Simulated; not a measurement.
Superlattices of relaxed bulk AlCo (Pm-3m, 11.60 Å³/atom, gap on the mesh 0.00 eV) and AlRu in the same structure; m/n counts planes of the exchanged element, first for AlCo. Cell and atoms are relaxed, and the formation energy counts from both relaxed end members.

Method: DFT PBE, scalar-relativistic, plane waves, PAW.

Cutoff 420 eV; k points 12×12×4 on the computed 8-atom cell (Γ-centred); Gaussian smearing, width 0.10 eV; no spin polarisation.

Start (1/3 along [001]):

```xyz
8
Lattice="2.9660 0.0000 0.0000 0.0000 2.9660 0.0000 0.0000 0.0000 11.8640" Properties=species:S:1:pos:R:3 pbc="T T T"
Al    0.0000    0.0000    0.0000
Co    1.4830    1.4830    1.4830
Al    0.0000    0.0000    2.9660
Ru    1.4830    1.4830    4.4490
Al    0.0000    0.0000    5.9320
Ru    1.4830    1.4830    7.4150
Al    0.0000    0.0000    8.8980
Ru    1.4830    1.4830   10.3810
```

Task: Relax it.

Result: The free energy falls by 9 meV/atom.

| Property | Result |
| --- | --- |
| formation energy (meV/atom) | 3.3 |
| volume (Å³/atom) | 13.12 |
| gap on the mesh (eV) | 0 |

Relaxed structure:
```xyz
8
Lattice="2.9738 0.0000 0.0000 0.0000 2.9738 0.0000 0.0000 0.0000 11.8662" Properties=species:S:1:pos:R:3 pbc="T T T"
Al    0.0000    0.0000    0.0689
Co    1.4869    1.4869    1.4833
Al    0.0000    0.0000    2.8977
Ru    1.4869    1.4869    4.3765
Al    0.0000    0.0000    5.9046
Ru    1.4869    1.4869    7.4164
Al    0.0000    0.0000    8.9282
Ru    1.4869    1.4869   10.4563
```

Spin polarisation was left out, and a magnetic state may lie lower.

Small energy differences in metals hang on the k mesh (about 10 mJ/m² or 1 to 2 meV/atom on the mesh of the relaxation).

Time: 71 s on 2 threads of Arm Neoverse V1, with other jobs on the host, peak memory 0.62 GiB.